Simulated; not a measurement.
# TlBi2 (P6/mmm): phonons with PBEsol

Aim: the phonons of TlBi2 with PBEsol.

Program: an electronic-structure code. These are calculated values, not measurements. Logs are shortened: lines on timing, memory, paths and dates and some standing lists are left out, and cuts for length are marked.

**1. The crystal as given**

The structure is hexagonal, space group P6/mmm (No. 191). The conventional cell has a = 5.709 Å, b = 5.709 Å, c = 3.394 Å, α = 90.00°, β = 90.00°, γ = 120.00°. Bi (site symmetry -6m2) has 5 Bi at 3.30 to 3.39 Å and 6 Tl at 3.71 Å as nearest neighbours. Tl (site symmetry 6/mmm) has 2 Tl at 3.39 Å and 12 Bi at 3.71 Å as nearest neighbours.

The cell is a database's computed one.

**2. Phonons, PBEsol**

Contents of input.yaml:

```yaml
crystal:
  lattice:
    - [5.7086645028, 0.0, 0.0]
    - [-2.8543322514, 4.9438484811, 0.0]
    - [0.0, 0.0, 3.39375558]
  atoms:
    - { symbol: Bi, position: [0.3333333333, 0.6666666667, 0.5] }
    - { symbol: Bi, position: [0.6666666667, 0.3333333333, 0.5] }
    - { symbol: Tl, position: [0.0, 0.0, 0.0] }
hamiltonian:
  xc: pbesol
  pseudopotentials: { kind: paw }
kpoints:
  mp_grid: { grid: [5, 5, 6] }
scf:
  occupations: { method: fermi_dirac, width: 0.05 }
phonons:
  method: dfpt
```

Potentials or basis: built-in PAW.

Command:

```bash
dft run input.yaml --threads 2 --pin off --max-ram 5632MiB --backend cpu --events-out ev --progress --plain --runs-dir out
```

The program printed:

```text
Warning: RAYON_NUM_THREADS=2 ignored (pool sized by the plan → 2); use --threads N
zone centre: on kpoints.mp_grid the ground state, and the responses unless they are solved on pairs of k-points, stand on 36 of the mesh's 150 k-points, reduced under 4 symmetry operations, with k and −k counted as one. Each operation leaves every solved displacement unchanged or reverses it
Engine: dft, x86_64-unknown-linux-gnu
Pseudopotentials: kind: paw
Pseudopotential: Bi, paw, valence charge 15, recommended cutoff 420 eV (normal), Bi.paw
Pseudopotential: Tl, paw, valence charge 13, recommended cutoff 420 eV (normal), Tl.paw
Functional definition: PBEsol
  exchange = pbesol_x
  correlation = pbesol_c
Crystal: 3 atoms, lattice volume = 95.781 Å³
Basis set: ecut = 420 eV, 1883 PW (Γ), exchange–correlation on 80×80×48 points (8 copies of the dense FFT grid, shifted against one another)
Bands: 26, of which v1, the nominal top of the filled ones, is band 22 counted from 1 (21 counted from 0)
Symmetry: 24 space group operations
k-points: 36 of 150 (irreducible under 4 space group operations, time reversal used)
Non-local potential: Bi, projectors of the file, l = 0: 2, l = 1: 2, l = 2: 2, l = 3: 2
Non-local potential: Tl, projectors of the file, l = 0: 2, l = 1: 2, l = 2: 2, l = 3: 1
PAW form: soft (Blöchl's): semilocal exchange-correlation on the pseudo side does not see the compensation charge
PAW frozen core: Bi, regenerated for the run's functional, and the local potential with it (the file was generated under x = pbe(κ = 0.804, μ = 0.2195149727645171), c = pbe(β = 0.06672455060314922))
PAW frozen core: Tl, regenerated for the run's functional, and the local potential with it (the file was generated under x = pbe(κ = 0.804, μ = 0.2195149727645171), c = pbe(β = 0.06672455060314922))
PAW one-centre angular grid: Bi, 590 points (default); XC on 64 Gauss nodes
PAW one-centre angular grid: Tl, 590 points (default); XC on 64 Gauss nodes
Initial density: superposition of atomic densities (neutral atoms: chi_scale 0, normalization atom), corrected by the library's trained network
Initial wavefunctions: pseudopotential atomic-orbital guess
Functional: x = pbesol(κ = 0.804, μ = 0.12345679012345678), c = pbesol(β = 0.046)
SCF iter   1: F=—  HF=-35779.805055 eV  |F-HF|=—  |Δ(HF+E_count)|=         —  Δρ=2.04e-3  dr2=4.81e-3  ethr=1.77e-3  ⟨swp⟩=6.6  Hψ=4374  notcnv=0
preconditioner: auto → Resta (q_TF=auto, 2.387 Å⁻¹)  ε∞=3.1  [insulator: Δε(μ)=0.266 eV  Ē_g=17.326 eV  σ=0.050 eV  W_gap=0.65  n_scr=26 (ndim 8)  ℏωp=24.9 eV  f_vac=0.000  D(μ)=0.87/eV (n_scr^D=6)  ε∞_Penn≈3.1]
SCF iter   2: F=—  HF=-35779.802385 eV  |F-HF|=—  |Δ(HF+E_count)|=   2.67e-3  Δρ=8.82e-4  dr2=9.51e-4  ethr=1.12e-5  ⟨swp⟩=2.4  Hψ=1935  notcnv=0
SCF iter   3: F=—  HF=-35779.802170 eV  |F-HF|=—  |Δ(HF+E_count)|=   2.15e-4  Δρ=2.18e-4  dr2=4.36e-5  ethr=2.21e-6  ⟨swp⟩=2.3  Hψ=1706  notcnv=0
SCF iter   4: F=—  HF=-35779.802166 eV  |F-HF|=—  |Δ(HF+E_count)|=   4.26e-6  Δρ=7.33e-5  dr2=5.43e-6  ethr=1.02e-7  ⟨swp⟩=2.0  Hψ=1654  notcnv=0
SCF iter   5: F=—  HF=-35779.802163 eV  |F-HF|=—  |Δ(HF+E_count)|=   2.13e-6  Δρ=1.16e-5  dr2=9.46e-8  ethr=1.26e-8  ⟨swp⟩=2.0  Hψ=1145  notcnv=0
SCF iter   6: F=—  HF=-35779.802139 eV  |F-HF|=—  |Δ(HF+E_count)|=   2.46e-5  Δρ=2.85e-6  dr2=5.65e-9  ethr=2.20e-10  ⟨swp⟩=2.0  Hψ=1712  notcnv=0
SCF iter   7: F=—  HF=-35779.802139 eV  |F-HF|=—  |Δ(HF+E_count)|=   2.31e-9  Δρ=6.04e-7  dr2=2.66e-10  ethr=1.31e-11  ⟨swp⟩=2.0  Hψ=1692  notcnv=0
SCF iter   8: F=-35779.802139 eV  HF=-35779.802139 eV  |F-HF|=7.28e-12  |Δ(HF+E_count)|=  1.16e-10  Δρ=4.40e-8  dr2=1.83e-12  ethr=1.00e-12  ⟨swp⟩=5.6  Hψ=5477  notcnv=0
SCF 1 converged in 8 iterations: F = -35779.802139 eV  dr2 = 1.83e-12
DFPT response loops at Γ: preconditioner auto → Kerker (q_TF=auto, 2.387 Å⁻¹) (partly filled bands, converged f_vac=0.000); β = 1.00, the filter's whole step (`scf.mixing.beta` (0.50) is not read by the response loops under this deck's `scf.mixing.preconditioner`; to damp them name `kerker` or `kerker_dos`, under which they read `scf.mixing.beta`, and type it under 1.00, their step now; both keys bind the ground state too); Broyden in place of MSR1
SCF converged after 8 iterations
Free energy (F): -35779.802139 eV
Harris-Foulkes:  -35779.802139 eV  (|F-HF|=7.28e-12)
Internal energy: -35779.794635 eV  (E = F + TS)
E sigma→0 (E₀):  -35779.798387 eV
Entropy (-TS):   -0.007504 eV (-2.501 meV/atom)
Fermi energy:    10.252440 eV
--- Per-component energies (eV) ---
  E_band       = -193.220467
  E_kinetic    = 937.008830
  E_local      = -3814.380893  (includes V_loc(G=0)·N_el)
  E_nonlocal   = 1442.462885
  E_hartree    = 1259.273337
  E_xc         = -529.189995
  E_vxc        = -430.180676  (∫ρ·V_xc dr)
  E_paw        = -31035.486051  (= ΣΔE_a)
  E_vpaw       = -846.676367  (= ΣTr[D̂ρ^β])
  E_aug_tail   = -0.000886  (compensation charges beyond the density's cutoff)
  E_ewald      = -4039.699632
  E_core_change = 0.217769  (= ΣΔE_core)
  E_smearing   = -0.007504  (= −TS)
  E_closure    = 0.000000  (closes the sum)
  Σ components = -35779.802139   (vs F -35779.802139, Δ=0.00e0)
--- Band table (eV; the first three rows and the last of 36) ---
  k-point 0: bands = ["-12.5696", "-12.4710", "-12.4607", "-12.4607", "-12.4073", "-12.4073", "-12.3775", "-12.3775", "-12.3570", "-12.3570", "-2.4268", "-1.2748", "-0.9926", "-0.9926", "-0.8469", "-0.8469", "0.5077", "4.3957", "7.2622", "7.2622", "8.5433", "8.5433", "12.6072", "15.7189", "16.8950", "16.9165"]
  k-point 1: bands = ["-12.5232", "-12.4592", "-12.4592", "-12.4242", "-12.4242", "-12.4208", "-12.3767", "-12.3767", "-12.3705", "-12.3705", "-2.1247", "-1.1297", "-0.9790", "-0.9790", "-0.9104", "-0.9104", "0.7857", "4.5928", "7.5478", "7.5478", "8.9802", "8.9802", "10.1868", "13.1644", "16.0759", "16.5136"]
  k-point 2: bands = ["-12.4591", "-12.4591", "-12.4547", "-12.4547", "-12.4304", "-12.3996", "-12.3996", "-12.3727", "-12.3727", "-12.3197", "-1.3456", "-1.0324", "-1.0324", "-0.9522", "-0.9522", "-0.8405", "1.4973", "4.7568", "8.0253", "8.2489", "8.2489", "10.0067", "10.2208", "10.2208", "12.3258", "14.5219"]
  k-point 35: bands = ["-12.4975", "-12.4795", "-12.4645", "-12.4620", "-12.4266", "-12.4167", "-12.4087", "-12.3286", "-12.3145", "-12.2782", "-1.2176", "-1.1118", "-0.9452", "-0.9369", "-0.7263", "-0.1031", "1.1692", "4.9752", "7.0983", "7.4258", "7.6890", "9.6603", "10.1449", "12.4854", "13.2976", "13.6256"]
--- Phonons (Γ-DFPT): 4 representative perturbations + reference, on 36 of 150 k-points (Σ response iterations 12) ---
  k mesh reduced under 4 symmetry operations, with k and −k counted as one. Each operation leaves every solved displacement unchanged or reverses it
  ASR residual: 2.057e-4 → 0.000e0 eV/Å²; symmetrization residual: 1.419e-4 eV/Å²
  ASR residual per site (eV/Å²): 1.01e-4 1.01e-4 2.06e-4
  Γ frequencies (cm⁻¹): 0.00 0.00 0.00 27.18 32.55 53.69 53.69 69.67 69.67
  non-analytic LO–TO correction: not included (Born effective charges unavailable; polar crystals: no LO–TO splitting at Γ)
```

second_order_force_constants.tsv:

```text
# format = dft-second-order-force-constants/2
# a1_ang = 5.708664502795807e0 0e0 0e0
# a2_ang = -2.8543322513979037e0 4.943848481103631e0 0e0
[... 50 lines left out ...]
1	1	0	0	0	1	2.2286504886644223e0	-0e0	-0e0	-0e0	2.2286504886644214e0	-0e0	-0e0	-0e0	5.002273091122049e-1
1	2	0	0	0	2	-7.274118305417691e-1	-3.3417024457278967e-31	0e0	3.3417024457278967e-31	-7.274118305417688e-1	0e0	0e0	0e0	-1.8638641674325032e-1
2	0	0	0	0	0	-7.274118305417691e-1	-3.8347405114910296e-31	0e0	2.848664379964765e-31	-7.27411830541769e-1	0e0	0e0	0e0	-1.8638641674325032e-1
2	1	0	0	0	1	-7.274118305417691e-1	3.3417024457278967e-31	0e0	-3.3417024457278967e-31	-7.274118305417688e-1	0e0	0e0	0e0	-1.8638641674325032e-1
2	2	0	0	0	2	1.4548236610835381e0	4.930380657631328e-32	-0e0	4.9303806576313194e-32	1.454823661083538e0	-0e0	-0e0	-0e0	3.7277283348650064e-1
```

Run time: 11 s. Hardware: 2 threads of Intel Xeon 6975P-C (Granite Rapids), shared host; peak memory 0.71 GiB.

Results:

```
Free energy                   : -35779.8021 eV
Band gap on the k mesh        : none (metal or under the smearing width)
Highest phonon frequency at Γ : 70 cm⁻¹
```

Levels at points of the mesh, in eV from the Fermi level:
```tsv
k point	band 18	band 19	band 20	band 21	band 22	band 23	band 24	band 25	band 26
(0.00, 0.00, 0.00)	-5.86	-2.99	-2.99	-1.71	-1.71	2.35	5.47	6.64	6.66
(0.00, 0.00, -0.50)	-5.97	-1.89	-1.63	-1.54	-1.54	-0.14	1.61	1.61	2.18
```

Phonon frequencies in cm⁻¹ (negative: imaginary):
```csv
q point,frequencies
"(0.000, 0.000, 0.000)",0 0 0 27 33 54 54 70 70
```

Caveat: spin-orbit coupling is left out, which moves the levels of the heavy elements; the PAW data sets come from PBE, with cores solved anew for the run's functional, which leaves a small shift of forces and pressure.
